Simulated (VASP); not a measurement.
Crystal: TiPd.

```
Pd Ti
1.0
     3.18000    0.00000    0.00000
     0.00000    3.18000    0.00000
     0.00000    0.00000    3.18000
Pd Ti
1 1
Direct
  0.00000 0.00000 0.00000
  0.50000 0.50000 0.50000
```

| Quantity | Value |
| --- | --- |
| Program | VASP 6.6.1 |
| Task | single point |
| Functional | PBEsol |
| Potentials or basis | VASP PAW PBE potentials, release 64 (Pd, Ti_sv) |
| Cutoff | 520 eV |
| k mesh | 8 × 8 × 8 |
| Occupations | fermi-dirac, width 0.05 eV |
| Spin | no spin polarisation |

On this cell: pressure -6.9 GPa; largest force zero by symmetry; band gap on the k mesh none (metal or under the smearing width).

The same run follows on a disturbed copy (atoms moved at random, drawn with an rms of 0.05 Å):

```xyz
2
Lattice="3.1800 0.0000 0.0000 0.0000 3.1800 0.0000 0.0000 0.0000 3.1800" Properties=species:S:1:pos:R:3 pbc="T T T"
Pd   -0.0397    0.0110    0.0073
Ti    1.6259    1.5895    1.5929
```

Problem. What changes?

Solution. The energy (extrapolated to zero smearing) moves by +4.0 meV/atom; pressure -6.7 GPa; largest force 0.210 eV/Å; band gap on the k mesh none (metal or under the smearing width).

Forces on the atoms (eV/Å):
```
Pd   0.208 -0.032 -0.012
Ti  -0.208  0.032  0.012
```

Stress tensor (GPa, compression positive):
```
-6.78 -0.03 -0.01
-0.03 -6.64  0.00
-0.01  0.00 -6.64
```

Caveats: the PAW data sets were made with another functional, which shifts forces and pressure a little.

Cost: of two timed runs behind this (PBEsol single point; inputs of 2 atoms), the shorter took 14 s of wall time and the longer 82 s, on one MPI rank of Intel Xeon Platinum 8259CL (Skylake/Cascade Lake). Launch command: `mpirun -np 1 vasp_std > vasp.out`. The hosts were shared, so the times are rough.
